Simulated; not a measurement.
The system is GaP.

```xyz
4
Lattice="3.8417 0.0000 0.0000 -1.9209 3.3270 0.0000 0.0000 0.0000 6.3329" Properties=species:S:1:pos:R:3 pbc="T T T"
Ga    0.0000    2.2180    0.0003
Ga    1.9209    1.1090    3.1668
P     0.0000    2.2180    2.3682
P     1.9209    1.1090    5.5346
```

Measurements of this composition are mostly on another form, of space group No. 216.

| Item | Value |
| --- | --- |
| Program | unnamed code |
| Task | relaxation of cell and atoms |
| Functional | RPBE |
| Dispersion | D3(BJ) |
| Potentials or basis | built-in PAW |
| Cutoff | 420 eV (not typed: the program's choice for these potentials) |
| k mesh | 8 × 8 × 4 |
| Occupations | fermi-dirac, width 0.05 eV |
| Spin | no spin polarisation |

At the start: volume 20.24 Å³/atom.

Where does the relaxation end?

It ends after 6 steps and the volume is 18.57 Å³/atom (-8.2 %); space group P6_3mc (No. 186, to 0.05 Å).

Step by step:
```csv
step,energy change (eV),largest force (eV/Å),volume (Å³)
1,0.0000,0.0108,80.94
2,-0.1414,0.0022,76.25
3,-0.1569,0.0078,73.97
4,-0.1572,0.0127,74.27
5,-0.1572,0.0001,74.27
6,-0.1555,0.0001,74.27
```

Final structure:
```
Ga P
1.0
     3.73452    0.00000    0.00000
    -1.86726    3.23419    0.00000
     0.00000    0.00000    6.14922
Ga P
2 2
Direct
  0.33333 0.66667 0.00009
  0.66667 0.33333 0.50009
  0.33333 0.66667 0.37391
  0.66667 0.33333 0.87391
```

Caveat: the plane-wave basis is chosen anew once the cell has moved, so the energies of steps on either side of that aren't comparable; the PAW data sets come from PBE, with cores solved anew for the run's functional, which leaves a small shift of forces and pressure.

The RPBE+D3(BJ) cell relaxation behind this (4 atoms in its input) took 13 s (wall time) on 2 threads of Arm Neoverse V2, with a peak memory of 0.34 GiB. The command was `dft run input.yaml --threads 2 --pin off --max-ram 5632MiB --backend cpu --events-out ev --progress --plain --runs-dir out`. The host was shared, so the time is rough. The program was a development build.
